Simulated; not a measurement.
The system is NbRu.

```
Ru Nb
1.0
     3.00000    0.00000    0.00000
     0.00000    3.00000    0.00000
     0.00000    0.00000    3.38000
Ru Nb
1 1
Direct
  0.50000 0.50000 0.50000
  0.00000 0.00000 0.00000
```

A run of the program on this cell left the log below. Logs are shortened: lines on timing, memory, paths and dates and some standing lists are left out, and cuts for length are marked.

```text
Warning: RAYON_NUM_THREADS=2 ignored (pool sized by the plan → 2); use --threads N
Engine: dft, aarch64-unknown-linux-gnu
Pseudopotentials: kind: paw
Pseudopotential: Ru, paw, valence charge 16, recommended cutoff 420 eV (normal), Ru.paw
Pseudopotential: Nb, paw, valence charge 13, recommended cutoff 420 eV (normal), Nb.paw
Functional definition: SPW92
  exchange = slater_x
  correlation = pw_c
Crystal: 2 atoms, lattice volume = 30.420 Å³
Basis set: ecut = 420 eV, 595 PW (Γ)
Bands: 19, of which v1, the nominal top of the filled ones, is band 15 counted from 1 (14 counted from 0)
Symmetry: 16 space group operations
Space group: P4/mmm (ITA 123), of the structure as read, at distance tolerance 3.1e-5 Å
k-points: 75 of 648
Non-local potential: Ru, projectors of the file, l = 0: 3, l = 1: 2, l = 2: 2, l = 3: 1
Non-local potential: Nb, projectors of the file, l = 0: 3, l = 1: 2, l = 2: 2, l = 3: 1
PAW form: soft (Blöchl's): semilocal exchange-correlation on the pseudo side does not see the compensation charge
PAW frozen core: Ru, regenerated for the run's functional, and the local potential with it (the file was generated under x = pbe(κ = 0.804, μ = 0.2195149727645171), c = pbe(β = 0.06672455060314922))
PAW frozen core: Nb, regenerated for the run's functional, and the local potential with it (the file was generated under x = pbe(κ = 0.804, μ = 0.2195149727645171), c = pbe(β = 0.06672455060314922))
PAW one-centre angular grid: Ru, 590 points (default); XC on 64 Gauss nodes
PAW one-centre angular grid: Nb, 590 points (default); XC on 64 Gauss nodes
Initial density: superposition of atomic densities (neutral atoms: chi_scale 0, normalization atom), corrected by the library's trained network
Initial wavefunctions: pseudopotential atomic-orbital guess
Functional: x = slater, c = lda
SCF iter   1: F=—  HF=-10201.218979 eV  |F-HF|=—  |Δ(HF+E_count)|=         —  Δρ=7.84e-3  dr2=5.99e-3  ethr=1.77e-3  ⟨swp⟩=5.1  Hψ=6001  notcnv=0
preconditioner: auto → none  [metal: Δε(μ)=0.017 eV  Ē_g=5.291 eV  σ=0.050 eV  W_gap=0.08  n_scr=6 (ndim 8)  ℏωp=24.3 eV  f_vac=0.000  D(μ)=3.26/eV (n_scr^D=40)  sad-step TF]
SCF iter   2: F=—  HF=-10201.218586 eV  |F-HF|=—  |Δ(HF+E_count)|=   3.93e-4  Δρ=4.03e-3  dr2=1.64e-3  ethr=2.06e-5  ⟨swp⟩=2.1  Hψ=2938  notcnv=0
[... 80 lines left out ...]
SCF converged after 7 iterations
Free energy (F): -10201.188782 eV
Harris-Foulkes:  -10201.188782 eV  (|F-HF|=0.00e0)
Internal energy: -10201.166078 eV  (E = F + TS)
E sigma→0 (E₀):  -10201.177430 eV
Entropy (-TS):   -0.022704 eV (-11.352 meV/atom)
Fermi energy:    22.394006 eV
--- Per-component energies (eV) ---
  E_band       = -95.058392
  E_kinetic    = 916.896913
  E_local      = -1957.285197  (includes V_loc(G=0)·N_el)
  E_nonlocal   = 472.852472
  E_hartree    = 632.160897
  E_xc         = -366.619446
  E_vxc        = -454.986654  (∫ρ·V_xc dr)
  E_paw        = -6307.058104  (= ΣΔE_a)
  E_vpaw       = -336.857492  (= ΣTr[D̂ρ^β])
  E_aug_tail   = -0.000226  (compensation charges beyond the density's cutoff)
  E_ewald      = -3593.110766
  E_core_change = 0.997379  (= ΣΔE_core)
  E_smearing   = -0.022704  (= −TS)
  E_closure    = -0.000000  (closes the sum)
  Σ components = -10201.188782   (vs F -10201.188782, Δ=0.00e0)
--- Forces (eV/Å), atoms counted from 1 ---
  atom   1  Ru     0.00000000     0.00000000     0.00000000
  atom   2  Nb     0.00000000    -0.00000000     0.00000000
  max |Σ_I F_I| component: 1.58e-30 eV/Å
--- Stress (GPa, compression-positive) ---
       10.007998       0.000000       0.000000
        0.000000      10.007998       0.000000
        0.000000       0.000000       9.990687
  P = ⅓ Tr σ = 10.0022 GPa (100.022 kbar)
--- Band table (eV; the first three rows and the last of 75) ---
  k-point 0: bands = ["-50.4365", "-32.7475", "-20.5458", "-20.4325", "-20.4325", "-8.7676", "-8.5693", "-8.5693", "14.6868", "16.0918", "16.3391", "19.8465", "19.8465", "20.7940", "22.7039", "24.0736", "26.3658", "26.5713", "26.5713"]
  k-point 1: bands = ["-50.4357", "-32.7465", "-20.5507", "-20.4306", "-20.4306", "-8.8170", "-8.5718", "-8.5718", "15.0054", "16.3379", "16.4938", "19.9046", "19.9046", "20.8863", "22.3247", "24.0498", "25.8459", "25.8459", "26.1720"]
  k-point 2: bands = ["-50.4339", "-32.7442", "-20.5624", "-20.4259", "-20.4259", "-8.9348", "-8.5777", "-8.5777", "15.8794", "16.9451", "16.9807", "20.0877", "20.0877", "21.1352", "21.3804", "23.8638", "24.5087", "24.5087", "25.6878"]
  k-point 74: bands = ["-50.3991", "-32.5989", "-20.6052", "-20.6037", "-20.5644", "-9.1701", "-9.1654", "-8.9475", "18.5171", "18.6397", "19.0601", "19.4236", "19.5653", "19.6711", "22.0576", "22.9251", "25.6852", "26.6383", "30.6771"]
--- Relaxed structure (5 steps of the walk, 4 accepted, 1 SCFs on fresh bases) ---
  F+E_penalty+E_count = -10201.18878210 eV   max|allowed force component| = 7.889e-31 eV/Å   (the final SCF, on the basis selected at the relaxed cell)
  cell:  # Å, volume = 29.3392 Å³
    - [2.9803163045426206, 2.8052211034245863e-34, 0.0]
    - [2.8052211034245863e-34, 2.9803163045426206, 0.0]
    - [0.0, 0.0, 3.3031100285436645]
  atoms:
    - { symbol: Ru, position: [0.49999999999999994, 0.49999999999999994, 0.4999999999999999] }
    - { symbol: Nb, position: [1.153551789606938e-35, -1.5046327690525278e-36, 0.0] }
```

Q: Write the input and the command behind it.

A: Relaxation of cell and atoms with LDA, no spin polarisation. The files as run (others can give the same):

input.yaml
```yaml
crystal:
  lattice:
    - [3.0, 0.0, 0.0]
    - [0.0, 3.0, 0.0]
    - [0.0, 0.0, 3.38]
  atoms:
    - { symbol: Ru, position: [0.5, 0.5, 0.5] }
    - { symbol: Nb, position: [0.0, 0.0, 0.0] }
hamiltonian:
  xc: lda
  pseudopotentials: { kind: paw }
kpoints:
  mp_grid: { grid: [9, 9, 8] }
scf:
  occupations: { method: fermi_dirac, width: 0.05 }
output:
  forces: true
  stress: true
  eigenvalues: true
  write_density: true
  write_potential: true
  elf: true
  volumetric_format: npy
relax:
  f_tol: 0.01
  max_steps: 40
  cell: { stress_tol: 0.05, p_target: 10.0 }
```

Potentials or basis: built-in PAW.
Launch:
```console
$ dft run input.yaml --threads 2 --pin off --max-ram 5632MiB --backend cpu --events-out ev --progress --plain --runs-dir out
```

Caveat: the plane-wave basis is chosen anew once the cell has moved, so the energies of steps on either side of that aren't comparable; the PAW data sets come from PBE, with cores solved anew for the run's functional, which leaves a small shift of forces and pressure.

Run time: the LDA cell relaxation behind this (2 atoms in its input) took 7.7 s on 2 threads of Arm Neoverse V2, with a peak memory of 0.34 GiB. The host was shared with other jobs. The program was a development build.
